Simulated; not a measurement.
Calculated 41K NMR of the central transition for K2ZrF6

Cell: a structure deposited in the COD, ions relaxed with PBE at fixed cell.

Space group Cmcm (No. 63); a = 6.5800, b = 11.4000, c = 6.9400 Å.

| site | Wyckoff | site symmetry | x | y | z |
| --- | --- | --- | --- | --- | --- |
| K | 8f | m.. | 0.5000 | 0.8443 | 0.4996 |
| Zr | 4c | m2m | 0.5000 | 0.5517 | 0.7500 |
| F7 | 8g | ..m | 0.2927 | 0.9902 | 0.7500 |
| F11 | 8f | m.. | 0.5000 | 0.6015 | 0.0463 |
| F15 | 8g | ..m | 0.6916 | 0.7003 | 0.7500 |

One atom of each set is listed; the run and its k-mesh use a cell of 18 atoms with edges of 6.58, 6.58, 6.94 Å.

Level of theory: DFT, PBE, plane waves and PAW, scalar-relativistic, 420 eV cutoff, Γ-centred 4×4×3 k-points, Fermi–Dirac smearing 0.02 eV.

41K has I = 3/2 and Q = 73.40 mb (Pyykkö 2018); at 16.4 T its Larmor frequency is ν₀ = 17.9 MHz. Only the quadrupole interaction is simulated: positions count from each site's isotropic chemical shift, and J coupling is left out, as are shift anisotropy and dipolar coupling, which fast spinning averages.

Simulated pattern of one K site (fast magic-angle spinning, Gaussian broadening 0.06 kHz):

```csv
offset (kHz),height
-2.337,0
-2.238,5
-2.140,8
-2.041,8
-1.942,8
-1.843,9
-1.745,9
-1.646,10
-1.547,33
-1.448,50
-1.350,75
-1.251,90
-1.152,67
-1.054,60
-0.955,58
-0.856,59
-0.757,62
-0.659,69
-0.560,88
-0.461,100
-0.362,72
-0.264,60
-0.165,20
-0.066,0
```

**Question.** Which |C_Q| and η does the pattern imply?

**Answer.** The pattern spans 2.07 kHz before broadening and its centre of gravity is at -0.908 kHz, which fixes P_Q; the places of the horns and steps fix η. That gives P_Q = 0.806 MHz, |C_Q| = 0.798 MHz and η = 0.25. The sign of C_Q can't be read from the pattern.

The run behind this (18 atoms in its input) took 76 s on one thread of Intel Xeon at 2.6 GHz (Ice Lake). The command was `dft run input.yaml --threads 1 --pin off --max-ram 3072MiB --backend cpu --events-out ev --progress --plain --runs-dir out`. The host was shared with other jobs. The program was a development build.
